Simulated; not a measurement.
Calculated gradients around a point defect for CaO with potassium replacing Ca

Defect: potassium replacing Ca, cell charge -1, 54 atoms; a supercell of CaO (rock salt type, Fm-3m) built from a COD entry, with the ions relaxed around the defect (PBE).

Space group Fm-3m (No. 225); a = 14.4390 Å.

```
site  Wyckoff  site symmetry       x       y       z
   K       4a           m-3m  0.0000  0.0000  0.0000
 Ca2      48h           m.m2  0.1660  0.1660  0.0000
 Ca5      32f            .3m  0.3336  0.1664  0.1664
Ca15      24e           4m.m  0.5000  0.5000  0.3341
 O28      32f            .3m  0.1668  0.1668  0.1668
 O30      24e           4m.m  0.5000  0.5000  0.1776
 O32      48i           m.m2  0.5000  0.3329  0.3329
 O41       4b           m-3m  0.5000  0.5000  0.5000
```

One atom of each set is listed; the run and its k-mesh use a cell of 54 atoms with edges of 10.21, 10.21, 10.21 Å.

Computed with an electronic-structure code: DFT, PBE, plane waves and PAW, scalar-relativistic, 420 eV cutoff, Γ-centred 2×2×2 k-points, Fermi–Dirac smearing 0.01 eV, cell charge -1.

V_zz is the principal component of the electric field gradient with the largest magnitude, η = (V_xx − V_yy)/V_zz and C_Q = eQV_zz/h.

Moments used: Q(39K) = 60.30 mb; Q(17O) = -25.58 mb; Q(43Ca) = -40.80 mb.

(1) What gradients do the nuclei at and around the defect feel?

Results:

(1) The run is not spin-polarised.

| site | atoms alike | distance (Å) | V_zz (10²¹ V/m²) | η | C_Q (MHz) |
| --- | --- | --- | --- | --- | --- |
| K | 1 | 0.00 | 0.00 | – | 0 |
| O30 | 6 | 2.56 | -1.92 | 0.00 | 1.19 |
| Ca2 | 12 | 3.39 | -0.93 | 0.38 | 0.921 |
| O28 | 8 | 4.17 | 0.15 | 0.00 | -0.093 |
| Ca15 | 6 | 4.82 | -2.21 | 0.00 | 2.18 |
| O32 | 12 | 5.38 | -0.44 | 0.11 | 0.272 |
| Ca5 | 8 | 5.89 | 0.071 | 0.00 | -0.070 |
| O41 | 1 | 7.22 | 0.00 | – | 0 |

In the pure host every site is cubic and has no gradient, so all of these come from the defect and its images.

The impurity has 6 O at 2.56 Å.

The defect repeats with the cell of 54 atoms, so it feels its images. O32, Ca5 and O41 lie about as near to a second image as to the first, so V_zz and η there (zeros too) aren't those beside a lone defect. The relaxation keeps the site symmetry m-3m of the start, so the impurity can't leave its site; a start off the site could end lower. A uniform background compensates the cell's charge.

The run behind this (54 atoms in its input) needed 3.5 min of wall time on one thread of Arm Neoverse V1, with a peak memory of 1.6 GiB. Launch command: `dft run input.yaml --threads 1 --pin off --max-ram 3072MiB --backend cpu --events-out ev --progress --plain --runs-dir out`. The machine was shared with other jobs. The program was a development build.
